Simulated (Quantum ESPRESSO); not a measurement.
Runs of Quantum ESPRESSO 7.5 on BiClO. Symmetry: P4/nmm, No. 129, tetragonal system. The conventional cell has a = 3.886 Å, b = 3.886 Å, c = 7.349 Å, α = 90.00°, β = 90.00°, γ = 90.00°. Around Bi (site symmetry 4mm) lie 4 O at 2.31 Å. Around Cl (site symmetry 4mm) lie 5 Bi at 3.06 to 3.50 Å and 4 O at 3.24 Å and 4 Cl at 3.50 Å. O (site symmetry -4m2) has 4 Bi at 2.31 Å as nearest neighbours. 

| task | level | potentials or basis | cell | k mesh | cutoff (eV) | form of the LDA correlation | mesh quality | gap on the mesh (eV) | pressure (GPa) | V0 of scaled cells (Å³/atom) | B0 (GPa) | largest force (eV/Å) |
| --- | --- | --- | --- | --- | --- | --- | --- | --- | --- | --- | --- | --- |
| phonons | LDA | JTH 2.0 LDA | relaxed | 4 × 4 × 2, shifted | 707 | PW92 | not flagged | - | 0.0 | - | - | - |
| phonons | LDA | PseudoDojo 0.4.1 SR LDA stringent | relaxed | 2 × 2 × 2, shifted | 1252 | PW92 | coarse | - | -3.2 | - | - | - |
| phonons | LDA | JTH 2.0 LDA | relaxed | 2 × 2 × 2, shifted | 707 | PW92 | coarse | - | 0.0 | - | - | - |
| dielectric tensor | PBEsol | PseudoDojo 0.4.1 SR PBEsol standard | as given | 4 × 4 × 2, shifted | 1143 | - | not flagged | - | 0.2 | - | - | 0.19 |
| dielectric tensor | LDA | PseudoDojo 0.4.1 SR LDA standard | as given | 4 × 4 × 2, shifted | 1143 | PW92 | not flagged | - | -2.8 | - | - | 0.11 |
| phonons | PBEsol | PseudoDojo 0.4.1 SR PBEsol standard | relaxed | 4 × 4 × 2, shifted | 1143 | - | not flagged | - | 0.0 | - | - | - |
| phonons | LDA | PseudoDojo 0.4.1 SR LDA standard | relaxed | 2 × 2 × 2, shifted | 1143 | PW92 | coarse | - | -2.9 | - | - | - |
| equation of state | LDA | PseudoDojo 0.4.1 SR LDA standard | as given | 7 × 7 × 4 | 1143 | PW92 | not flagged | - | - | 18.00 | 109 | - |
| band structure | PBEsol | PseudoDojo 0.4.1 SR PBEsol standard | as given | 7 × 7 × 4 | 1143 | - | not flagged | (b) | 0.2 | - | - | 0.19 |
| equation of state | PBEsol | PseudoDojo 0.4.1 SR PBEsol standard | as given | 7 × 7 × 4 | 1143 | - | not flagged | - | - | 18.54 | 100 | - |
| band structure | LDA | PseudoDojo 0.4.1 SR LDA standard | as given | 7 × 7 × 4 | 1143 | PW92 | not flagged | (a) | -2.8 | - | - | 0.11 |

Alike in all rows: no spin polarisation; smearing fermi-dirac 0.05 eV.

Fill in the values left out.

(a) 2.49; (b) 2.51.

Caveats: some runs use coarse meshes; spin-orbit coupling is left out, which moves the levels of the heavy elements (some runs); the layers were relaxed without a dispersion term, so their spacing and the soft interlayer modes are unreliable (some runs); the cell was scaled at fixed shape and fractional positions, which overstates the stiffness of a crystal with free parameters, most of all of layers and chains (some runs); spin-orbit coupling is left out, which as a rule narrows the gap of such compounds by several tenths of an eV (some runs); the cell is more than 3 GPa from zero pressure, which shifts response properties (some runs); some levels on the path didn't converge (some runs).

A k mesh can miss the band edges, and the runs leave out spin-orbit coupling on Bi.

Not every run made on this cell is shown here.

Cost: 11 timed runs behind this took 3.8 to 57 min of wall time each (median 10 min), on 1 to 4 threads or MPI ranks of various AMD EPYC, Arm Neoverse and Intel Xeon processors. Among them: LDA band structure (6 atoms), 4.4 min on 2 MPI ranks; PBEsol band structure (6 atoms), 5.4 min on 2 MPI ranks; LDA phonon run (4 runs), 3.8 to 33 min each on 1 to 4 threads or MPI ranks; LDA equation of state (6 atoms), 10 min on 2 MPI ranks; PBEsol equation of state (6 atoms), 14 min on 2 MPI ranks; PBEsol phonon run, 57 min on one thread. This isn't a like-for-like benchmark. The hosts were shared with other jobs, which can slow a run.
